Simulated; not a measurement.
**Calculated electrostatic potentials at the K nuclei for K3H5Pt**

Cell: a Materials Project structure (computed, not necessarily an observed phase), atoms as given.

```cif
data_K3H5Pt
_symmetry_space_group_name_H-M 'P4/mbm'
_symmetry_Int_Tables_number 127
_cell_length_a 7.3601
_cell_length_b 7.3601
_cell_length_c 5.7141
_cell_angle_alpha 90.000
_cell_angle_beta 90.000
_cell_angle_gamma 90.000
loop_
_atom_site_label
_atom_site_type_symbol
_atom_site_symmetry_multiplicity
_atom_site_Wyckoff_symbol
_atom_site_fract_x
_atom_site_fract_y
_atom_site_fract_z
K1 K 2 a 0.5000 0.5000 0.0000
K3 K 4 h 0.1838 0.6838 0.5000
H7 H 2 b 0.5000 0.5000 0.5000
H9 H 8 k 0.6131 0.1131 0.7986
Pt Pt 2 d 0.5000 0.0000 0.0000
```

One atom of each set is listed.

Computed with an electronic-structure code: DFT, PBE, plane waves and PAW, scalar-relativistic, 420 eV cutoff, Γ-centred 4×4×5 k-points, Fermi–Dirac smearing 0.05 eV.

The potential at a nucleus is that of all electrons and the other nuclei. A higher potential binds the core electrons more strongly, so differences between sites of one element are the initial-state part of core-level shifts.

(1) Rank the K sites by the potential at the nucleus, lowest first, and give each against the lowest.
A. K3: 8 H at 2.69–2.82 Å
B. K1: 10 H at 2.86–3.18 Å

Results:

(1) A (0.00 V), B (0.36 V).

The run behind this (18 atoms in its input) took 16 s (wall time) on one thread of Intel Xeon 6975P-C (Granite Rapids). The command was `dft run input.yaml --threads 1 --pin off --max-ram 2560MiB --backend cpu --events-out ev --progress --plain --runs-dir out`. The host was shared with other jobs. The program was a development build.
